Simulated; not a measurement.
Epitaxial strain in K₂Se: moduli and critical thickness

Method: DFT PBEsol, scalar-relativistic, plane waves, PAW. Settings: 420 eV cutoff, 6×6×4 k-mesh, Gaussian smearing of 0.02 eV, no spin polarisation.

Starting point, cell and atoms relaxed:

```
K Se
1.0
     3.80485    3.80485    0.00000
    -3.80485    3.80485    0.00000
     0.00000    0.00000    7.60969
K Se
4 2
Cartesian
  -1.9024 1.9024 5.7073
  1.9024 1.9024 5.7073
  1.9024 1.9024 1.9024
  -1.9024 1.9024 1.9024
  0.0000 0.0000 0.0000
  0.0000 3.8048 3.8048
```

The a-b plane is strained alike in both directions, as on a substrate, while c and the atoms relax within the symmetry that the strain leaves. Stress is positive in compression; energies are free energies at the smearing used, per atom.

| strain (%) | c (Å) | σ in plane (GPa) | ΔE (meV/atom) |
| --- | --- | --- | --- |
| -3.0 | 7.7788 | 1.08 | 7.32 |
| -2.0 | 7.7217 | 0.71 | 3.24 |
| -1.0 | 7.6660 | 0.35 | 0.82 |
| +0.0 | 7.6097 | 0.01 | 0.00 |
| +1.0 | 7.5640 | -0.33 | 0.74 |
| +2.0 | 7.5106 | -0.65 | 3.01 |
| +3.0 | 7.4637 | -0.96 | 6.74 |

Get the biaxial modulus twice, from the stresses and from the energies of the innermost pair.

From stress: M = −Δσ/Δε = (0.35 − (-0.33)) / 0.020 = 34 GPa. Two in-plane directions each store σε/2, so the energy density is Mε²: M = (mean ΔE)/(V ε²) = 0.78 meV / (36.721 Å³ × 0.010²) × 0.16022 GPa Å³/meV = 34 GPa. The two agree.

How well does Mε², with M from the stresses, predict the outermost points?

7.1 meV predicted against 7.3 computed at -3.0 %; 7.1 meV predicted against 6.7 computed at +3.0 %. The departures hold terms beyond second order and the noise of the energies.

How does c respond, and up to what thickness can a film with 1 % or 2 % misfit stay coherent on a thick substrate?

c answers with ε_c = −0.67 ε. In an isotropic solid that ratio is 2ν/(1 − ν), so ν = r/(2 + r) = 0.25. A film of thickness h stores Mε²h per area, 3.4 mJ/m² per nm at 1 %. The Matthews–Blakeslee balance for pure edge misfit dislocations, h = b/(8πf(1 + ν)) × (ln(h/b) + 1), with b taken as the in-plane vector a = 5.38 Å, solved by iteration, gives 5.8 nm at f = 1 % and 2.0 nm at 2 %. This is an isotropic estimate in which the moduli cancel; the real Burgers vector, glide system, anisotropy and slow kinetics can shift it by a factor of a few, mostly upward.

Cost: 14 of the runs behind this (inputs of 6 atoms) took 15 to 61 s of wall time each (median 48 s), on one thread (processor not recorded). Of these: PBEsol single point, 15 s; PBEsol cell relaxation (6 runs), 34 to 61 s each. Launch command: `dft run input.yaml --threads 1 --pin off --max-ram 1331MiB --backend cpu --events-out ev --progress --plain --runs-dir out`. This isn't a like-for-like benchmark. The program was a development build.
